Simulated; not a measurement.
## How the vibrations of Ag change with volume

The calculation used an electronic-structure code, DFT LDA, scalar-relativistic, plane waves, PAW. Cutoff 420 eV, 20×20×20 k-points (Γ-centred), Fermi-Dirac smearing of 0.15 eV. No spin polarisation. Phonons by linear response, acoustic sum rule imposed.

Equilibrium structure at this level:
```yaml
crystal:
  lattice:
    - [0.00000, 2.00075, 2.00075]
    - [2.00075, 0.00000, 2.00075]
    - [2.00075, 2.00075, 0.00000]
  atoms:
    - { symbol: Ag, position: [0.00000, 0.00000, 0.00000] }
```

In a metal, frequencies depend on the k mesh and the smearing, soft modes most. Some empty bands missed the eigensolver's threshold.

Cells at 0.98 and 1.02 times the equilibrium volume were relaxed in shape and atoms as far as symmetry leaves them free; γ = −d ln ν / d ln V, modes matched by rank. Linear response on a 2×2×2 q mesh; q in fractions of the reciprocal vectors.

(1) Give the frequencies (cm⁻¹) at the three volumes and the mode Grüneisen parameters.

(2) What pressures hold the two strained cells, and what bulk modulus follows?

Answers

(1)
```
               q  0.98 V    V  1.02 V     γ  degeneracy
 0.00 0.00 -0.50      85   82      78  2.11           2
 0.00 0.00 -0.50     200  190     179  2.72           1
0.00 -0.50 -0.50     129  123     117  2.41           2
0.00 -0.50 -0.50     196  186     176  2.68           1
```

(2) 2.97 GPa at 0.98 V and -2.60 GPa at 1.02 V, so B = −dP/d ln V ≈ 139 GPa.

Cost: 6 runs of about 11 core-minutes in all, on Intel Xeon Processor @ 2.50GHz (Skylake/Cascade Lake) (shared hosts).